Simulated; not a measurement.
# Response of YbN to small distortions

```
CELL_PARAMETERS angstrom
0.00000 2.39260 2.39260
2.39260 0.00000 2.39260
2.39260 2.39260 0.00000
ATOMIC_POSITIONS crystal
Yb 0.00000 0.00000 0.00000
N 0.50000 0.50000 0.50000
```

Atom numbers follow the list: Yb1, N2.

The cell is COD entry 9008771, as deposited and not checked against the literature; nothing was relaxed.

Where the f shell is localised, expect the real compound to differ from this run without U.

No spin–orbit coupling, which matters for the heavy atoms here.

These are results of an electronic-structure code, DFT, PBE, all-electron PAW with datasets made for the crystal, scalar-relativistic, not measurements.

Settings: a Γ-centred 12×12×12 k mesh, Fermi–Dirac smearing of 0.05 eV, cutoff 320 eV (chosen by the program for this cell), no spin polarisation.

The unchanged cell is at 1.31 GPa, so energy changes include a term −P ΔV where the volume moves.

In a metal, stresses and small energies carry noise from the k mesh.

x, y and z are the Cartesian axes of the cell as listed; fractional coordinates follow a strain, and an engineering shear is twice the off-diagonal strain component.

Question: One change gave: energy change +67 meV/atom; stress change (xx, yy, zz, yz, xz, xy) 19.28, 19.28, 6.44, 0.00, 0.00, 0.00 GPa, compression positive. Which change was it?
A. x and y strained by -4 %, z held
B. x and y strained by +1.5 %, z held
C. atom 2 (N) moved by (0.0000, 0.0000, 0.0300) Å

Answer: A. For x and y strained by +1.5 %, z held: energy change +3 meV/atom; stress change (xx, yy, zz, yz, xz, xy) -4.97, -4.97, -2.23, 0.00, 0.00, 0.00 GPa, compression positive. For atom 2 (N) moved by (0.0000, 0.0000, 0.0300) Å: energy change under 1 meV/atom; stress change (xx, yy, zz, yz, xz, xy) -0.02, -0.02, 0.15, 0.00, 0.00, 0.00 GPa, compression positive; change of the force on N2 (0.000, 0.000, -0.124) eV/Å.

Question: What force constant does this one finite step give for N2 along its displacement (all its periodic images move with it)?

Answer: k = −ΔF·u/|u|² = 4.12 eV/Å², so the force pulls the atom back.

Cost: 4 timed runs behind this (inputs of 2 atoms) took 19 to 70 s of wall time each, on one thread (processor not recorded). The program was a development build.
